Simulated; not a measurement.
## AlCl$_{3}$ (C2/m)

The calculation used an electronic-structure code, DFT PBE+D3(BJ), scalar-relativistic, plane waves, PAW.

Settings: cutoff 420 eV, Γ-centred mesh 6×6×4 on the computed 8-atom cell, Gaussian smearing of 0.02 eV; no spin polarisation.

The structure is relaxed at this level of theory with its symmetry kept. Whether it is the stable form of this composition wasn't checked.

```cif
data_structure
_symmetry_space_group_name_H-M 'C2/m'
_symmetry_Int_Tables_number 12
_cell_length_a 5.9413
_cell_length_b 10.2849
_cell_length_c 6.1930
_cell_angle_alpha 90.000
_cell_angle_beta 108.181
_cell_angle_gamma 90.000
_cell_volume 359.53
loop_
_atom_site_label
_atom_site_type_symbol
_atom_site_symmetry_multiplicity
_atom_site_Wyckoff_symbol
_atom_site_fract_x
_atom_site_fract_y
_atom_site_fract_z
_atom_site_occupancy
Al1 Al 4 g 0.50000 0.66657 0.00000 1
Cl1 Cl 8 j 0.24826 0.17835 0.77422 1
Cl2 Cl 4 i 0.21588 0.00000 0.22760 1
```

Q: Kohn–Sham band gap?

A: 5.12 eV, indirect from Y to L2.

Q: Löwdin character of the top 1 eV of the valence band?

A: Cl 3p 98 %.

Q: Löwdin character of the lowest 1 eV of the conduction band?

A: Al 3s 54 %, Cl 3p 29 %, unprojected 12 %.

Q: Electron masses at the edge by Cartesian direction of the standard setting (m_e; degenerate bands sorted by energy; no spin-orbit coupling)?

A: x: 0.96; y: 1.3; z: 1.1.

Q: Hole masses at the edge by Cartesian direction of the standard setting (m_e; degenerate bands sorted by energy; no spin-orbit coupling)?

A: x: 1.8; y: 1.5; z: 1.5.

Q: Electronic dielectric constant xx, yy, zz of the standard setting (independent particles)?

A: 3.6, 3.6, 3.5.

Q: Bader charges (e)?

A: Al (2 in the cell) 2.40, Cl (4 in the cell) -0.80, Cl (2 in the cell) -0.80.

Run times: 12 of the runs behind this (inputs of 8 atoms) took 12 s to 6.2 min of wall time each (median 48 s), on 2 threads of Intel Xeon at 2.7 GHz. Among them: PBE+D3(BJ) fixed-volume relaxation (7 runs), 39 to 58 s each; PBE+D3(BJ) cell relaxation, 63 s; PBE+D3(BJ) single point, 1.7 min. Launch command: `dft run input.yaml --threads 2 --pin off --max-ram 5120MiB --backend cpu --events-out ev --progress --plain --runs-dir out`. Each time covers all that its run computed. The hosts were shared with other jobs. The program was a development build.
